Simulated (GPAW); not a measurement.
Runs of GPAW 26.7.0 on HfTe2. It takes space group P-3m1 (No. 164, trigonal). The conventional cell has a = 3.992 Å, b = 3.992 Å, c = 7.032 Å, α = 90.00°, β = 90.00°, γ = 120.00°. Around Hf (site symmetry -3m) lie 6 Te at 2.89 Å. Around Te (site symmetry 3m) lie 3 Hf at 2.89 Å. The cell is a database's computed one.

```tsv
task	level	potentials or basis	spin	U	cell	k mesh	U projector left unscaled	band path	band points	data set	mesh quality	gap on the mesh (eV)	pressure (GPa)	moment (μB)	largest force (eV/Å)
band structure	BLYP+U	PAW data sets generated in the run's folder for this functional, pw	collinear, ferromagnetic start	Hf d U = 5 eV	volume scaled by 1.25	6 × 6 × 3	yes	GMKGALHA,LM,KH	60	-	not flagged	0.69	-4.4	0.00	1.25
band structure	M06-L+U	GPAW PAW data sets (gpaw-data 1.2.1), pw	collinear, ferromagnetic start	Hf d U = 4 eV	atoms moved at random, drawn with an rms of 0.1 Å	4 × 4 × 2	no	GMKGALHA,LM,KH	100	-	coarse	0.28	3.2	0.00	0.90
single point	RPBE+D3(BJ)+U	the program's PAW data sets (release 1.2.1) made for this functional, pw	off	Hf d U = 3 eV	as given	8 × 8 × 4	no	-	-	-	not flagged	0.13	-8.1	-	0.26
single point	revPBE+D3(op)	the program's PAW data sets (release 1.2.1) made for this functional, other valence, pw	off	-	as given	8 × 8 × 4	-	-	-	Te 16	not flagged	none	(a)	-	0.26
single point	BLYP+D3+U	PAW data sets generated in the run's folder for this functional, pw	off	Hf d U = 5 eV	as given	8 × 8 × 4	no	-	-	-	not flagged	0.58	6.0	-	(b)
```

Alike in all rows: cutoff (eV) 600; smearing fermi-dirac 0.05 eV.

Problem. Estimate the missing entries.

Solution. (a) -2.5; (b) 0.82.

Caveats: some runs use coarse meshes; spin-orbit coupling is left out, which moves the levels of the heavy elements (some runs); the U is typed as a test and isn't derived for this compound (some runs); this functional lacks dispersion, which binds the layers, so the pressure and a relaxed spacing across them are unreliable (some runs); the PAW data sets were made with another functional, which shifts forces and pressure a little (some runs).

A k mesh can miss the band edges, and the runs leave out spin-orbit coupling on Hf, Te.

A gap of «none» marks a metal or a gap under the smearing width.

The runs don't all hold the same shells in valence.

Run times: 5 timed runs behind this (inputs of 3 atoms) took 18 s to 19 min of wall time each (median 26 s), on one thread of AMD EPYC 9R45 (Zen 5) or Intel Xeon 6975P-C (Granite Rapids). Among them: RPBE+D3(BJ)+U single point, 18 s; BLYP+D3+U single point, 20 s; BLYP+U band structure, 2.1 min; M06-L+U band structure, 19 min. This isn't a like-for-like benchmark. The hosts were shared with other jobs.
